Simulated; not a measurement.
# TiBr2: a single-point run

Aim: a sound single-point run of TiBr2. The structure is shown as the input types it.

The COD entry's cell or inner coordinates are ideal or old and differ from later refinements, so a difference from it is no clean test against experiment.

Computed with an electronic-structure code (DFT, PBE, all-electron PAW with datasets made for the crystal, scalar-relativistic, unless a step's input says otherwise).

## 1. The starting structure

Symmetry: P-3m1, No. 164, trigonal system. Conventional cell: a = 6.858 Å, b = 6.858 Å, c = 12.268 Å, α = 90.00°, β = 90.00°, γ = 120.00°.

Coordinates:

```
CELL_PARAMETERS angstrom
6.85782 0.00000 0.00000
-3.42891 5.93905 0.00000
0.00000 0.00000 12.26810
ATOMIC_POSITIONS crystal
Ti 0.00000 0.00000 0.00000
Br 0.33333 0.66667 0.25000
Br 0.66667 0.33333 0.75000
```

## 2. The calculation

The input, input.yaml:

```yaml
crystal:
  lattice:
    - [6.85781913, 0.0, 0.0]
    - [-3.42890957, 5.93904558, 0.0]
    - [0.0, 0.0, 12.26810184]
  atoms:
    - { symbol: Ti, position: [0.0, 0.0, 0.0] }
    - { symbol: Br, position: [0.3333333333, 0.6666666667, 0.25] }
    - { symbol: Br, position: [0.6666666667, 0.3333333333, 0.75] }
kpoints:
  mp_grid: { grid: [12, 12, 6] }
  band_path:
    path:
      - [0.0, 0.0, 0.0]
      - [0.5, 0.0, 0.0]
      - [0.3333333333, 0.3333333333, 0.0]
      - [0.0, 0.0, 0.0]
      - [0.0, 0.0, 0.5]
      - [0.5, 0.0, 0.5]
      - [0.3333333333, 0.3333333333, 0.5]
      - [0.0, 0.0, 0.5]
      - [0.5, 0.0, 0.5]
    npoints: 8
scf:
  occupations: { method: fermi_dirac, width: 0.05 }
  max_iter: 80
hamiltonian:
  xc: pbe
  pseudopotentials: { kind: all_electron, datasets: crystal }
output:
  forces: true
  stress: true
  eigenvalues: true
  efg: { contact_densities: true }
```

The run is started by

```console
> dft run input.yaml --threads 1 --pin off --max-ram 4096MiB --backend cpu --events-out ev --progress --plain --runs-dir out
```

What happens when this is run?

This run ends as converged, with warnings (crystal datasets made). Convergence says nothing about whether the input makes sense.

A unit slip: numbers in bohr are taken as ångström. The shortest distance in the input is 5.01 Å, between atoms 1 (Ti) and 2 (Br).

What to do: divide the lengths by 1.8897.

Of two timed runs behind this (inputs of 3 atoms), the shorter needed 31 s of wall time and the longer 2.2 min, on one thread of Arm Neoverse V2. The hosts were shared with other jobs. The program was a development build.
